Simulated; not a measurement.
Runs of the program on Ta. The structure is cubic, space group Im-3m (No. 229). Conventional cell: a = 3.303 Å, b = 3.303 Å, c = 3.303 Å, α = 90.00°, β = 90.00°, γ = 90.00°. Ta (site symmetry m-3m) is surrounded by 8 Ta at 2.86 Å.

| task | level | potentials or basis | spin | U | cell | k mesh | cutoff (eV) | smearing | scf n extra bands | start of the occupations | double counting | hubbard projectors | basis error allowed | other keys | gap on the mesh (eV) | pressure (GPa) | moment (μB) |
| --- | --- | --- | --- | --- | --- | --- | --- | --- | --- | --- | --- | --- | --- | --- | --- | --- | --- |
| density of states | LDA | all-electron LAPW, scalar-relativistic | collinear, random start | - | as given | 11 × 11 × 11 | 241 | fermi-dirac 0.1 eV | - | - | - | - | 0.002 eV/atom | - | none | (a) | 0.00 |
| elastic constants | PBEsol-PBE | all-electron LAPW, scalar-relativistic | collinear, ferromagnetic start | - | as given | 8 × 8 × 8 | 284 | fermi-dirac 0.05 eV | 2 | - | - | - | 0.001 eV/atom | scf.n_extra_bands = 2 | none | -6.7 | 0.00 |
| relaxation of cell and atoms | r2SCAN+D3(BJ)+U | all-electron LAPW, inner shells corrected to Dirac's equation | off | Ta d U = 2 eV | relaxed | 11 × 11 × 11 | - | fermi-dirac 0.1 eV | - | auto | fll | ortho-atomic | 0.001 eV/atom | - | - | 0.0 | - |
| projected density of states | r2SCAN+D4+U | all-electron LAPW, scalar-relativistic | collinear, ferromagnetic start | Ta d U = 4 eV | as given | 11 × 11 × 11 | 283 | fermi-dirac 0.15 eV | - | random | fll | ortho-atomic | 0.0005 eV/atom | - | - | 6.9 | 0.68 |

Q: Fill in the values left out.

A: (a) -9.2.

Caveats: U is the effective U less J, on atomic orbitals that reach past the spheres (some runs); the U is typed as a test and isn't derived for this compound (some runs); the starting moments weren't kept (some runs); the cell is more than 3 GPa from zero pressure, which shifts response properties (some runs); the program listed the state as in doubt (some runs); the k mesh is thin for a metal, which can move the energy by tens of meV per atom (some runs); elastic constants of metals need much finer meshes, so these are rough (some runs).

A k mesh can miss the band edges, and the runs leave out spin-orbit coupling on Ta.

A gap of «none» marks a metal or a gap under the smearing width.

The runs don't all hold the same shells in valence.

Runs at the PBE level aren't shown here.

Run times: 4 timed runs behind this needed 11 s to 8.9 min of wall time each, on one thread of Intel Xeon Platinum 8375C (Ice Lake). For example: r2SCAN+D3(BJ)+U cell relaxation, 28 s; PBEsol-PBE elastic-constant run, 48 s. Launch command: `dft run input.yaml --threads 1 --pin off --max-ram 2560MiB --backend cpu --events-out ev --progress --plain --runs-dir out`. This isn't a like-for-like benchmark. The hosts were shared with other jobs. The program was a development build.
